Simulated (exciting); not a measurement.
Write the native input for exciting sodium that does the following.

| Quantity | Value |
| --- | --- |
| Task | single point |
| Functional | PBE |
| Potentials or basis | all-electron LAPW+lo, shipped species files, valence relativity iora* |
| rgkmax | 9 |
| k mesh | 6 × 6 × 6 |
| Occupations | fermi-dirac, width 0.05 eV |
| Spin | no spin polarisation |
| gmaxvr (cutoff of density and potential) | 14 1/bohr |
| lmaxapw (and lmaxmat) | 10 |
| lmaxvr | 8 |
| nempty | 10 |
| Valence relativity | iora* |
| epsengy | 1e-05 Ha |
| epspot | 1e-05 Ha |
| maxscl | 60 |
| Muffin-tin radii | Tl 2.3, I 2.3 bohr |

The system is TlI.

```
Tl I
1.0
     4.19800    0.00000    0.00000
     0.00000    4.19800    0.00000
     0.00000    0.00000    4.19800
Tl I
1 1
Direct
  0.00000 0.00000 0.00000
  0.50000 0.50000 0.50000
```

These files were run (other wordings do the same):

input.xml

```xml
<input>
  <title>TlI</title>
  <structure speciespath="./" tshift="false">
    <crystal scale="1">
      <basevect>7.933070271179 0.000000000000 0.000000000000</basevect>
      <basevect>0.000000000000 7.933070271179 0.000000000000</basevect>
      <basevect>0.000000000000 0.000000000000 7.933070271179</basevect>
    </crystal>
    <species speciesfile="Tl.xml" rmt="2.3">
      <atom coord="0.000000000000 0.000000000000 0.000000000000"/>
    </species>
    <species speciesfile="I.xml" rmt="2.3">
      <atom coord="0.500000000000 0.500000000000 0.500000000000"/>
    </species>
  </structure>
  <groundstate do="fromscratch" ngridk="6 6 6" rgkmax="9" gmaxvr="14" lmaxapw="10" lmaxmat="10" lmaxvr="8" xctype="GGA_PBE" stype="Fermi Dirac" swidth="0.00183747" nempty="10" ValenceRelativity="iora*" epsengy="1e-05" epspot="1e-05" maxscl="60" tforce="true" outputlevel="normal"/>
</input>
```

Potentials or basis: all-electron LAPW+lo, shipped species files, valence relativity iora*.

Run with:

```console
$ OMP_NUM_THREADS=1 exciting_smp
```

It gave:

- Band gap on the k mesh: 1.62 eV, indirect (least direct gap 1.98 eV)
- All electrons inside the program's atomic spheres: Tl 78.35; I 49.95 (radii Tl 2.3, I 2.3 bohr)

Caveat: spin-orbit coupling is left out, which as a rule narrows the gap of such compounds by several tenths of an eV.

It took 2.2 min on 1 thread of Arm Neoverse V2, on a shared host, peak memory 0.16 GiB.
